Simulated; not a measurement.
# YOF: how the energy converges with the cutoff

YOF, P4/nmm, a = 3.832 Å, c = 5.447 Å. The structure is a Materials Project entry; whether it is the stable form wasn't checked. The program: PBE, PAW, cutoff varied, Γ-centred 6×6×4 mesh on 6 atoms, Gaussian smearing 0.02 eV; no spin polarisation. Single points at one geometry, the cutoff alone changed; ΔE is the energy at zero smearing over the run at 850 eV. The runs up to 380 eV lie under the cutoff recommended for these PAW datasets.

| cutoff (eV) | ΔE (meV/atom) |
| --- | --- |
| 150 | 18641.44 |
| 200 | 5801.68 |
| 250 | 1571.66 |
| 300 | 366.63 |
| 350 | ? |
| 380 | 22.08 |
| 420 | 4.12 |
| 460 | 1.26 |
| 520 | 0.98 |
| 600 | 0.52 |
| 700 | 0.36 |

**Question.** Assume ΔE falls exponentially with the cutoff, fit y = ln ΔE against x, the cutoff in eV, to the other rows, and predict the missing value.

**Answer.** y = 9.833, 8.666, 7.360, 5.904, 3.095, 1.416, 0.231, -0.020, -0.654, -1.022. Means x = 398.0, y = 3.4809; Σ(Δx)² = 283760, ΣΔxΔy = -6276; the slope is their ratio. y = 12.28 − 0.02212 x, a factor of ten per 104 eV. At 350 eV this gives ΔE = 93.50 meV/atom. The run gave 70.02, a ratio of 1.34. Between neighbouring rows the decay runs from a factor of ten per 55 eV to one per 626 eV, so one exponential is only a rough guide. The fast fall gives way to a slow tail.

Cost: 12 of the runs behind this (PBE single point; inputs of 6 atoms) took 1.8 to 12 s of wall time each (median 4.7 s), on one thread of Intel Xeon Platinum 8259CL (Skylake/Cascade Lake) or Intel Xeon at 2.7 GHz. Launch command: `dft run input.yaml --threads 1 --pin off --max-ram 2560MiB --backend cpu --events-out ev --progress --plain --runs-dir out`. The hosts were shared, and the program was a development build.
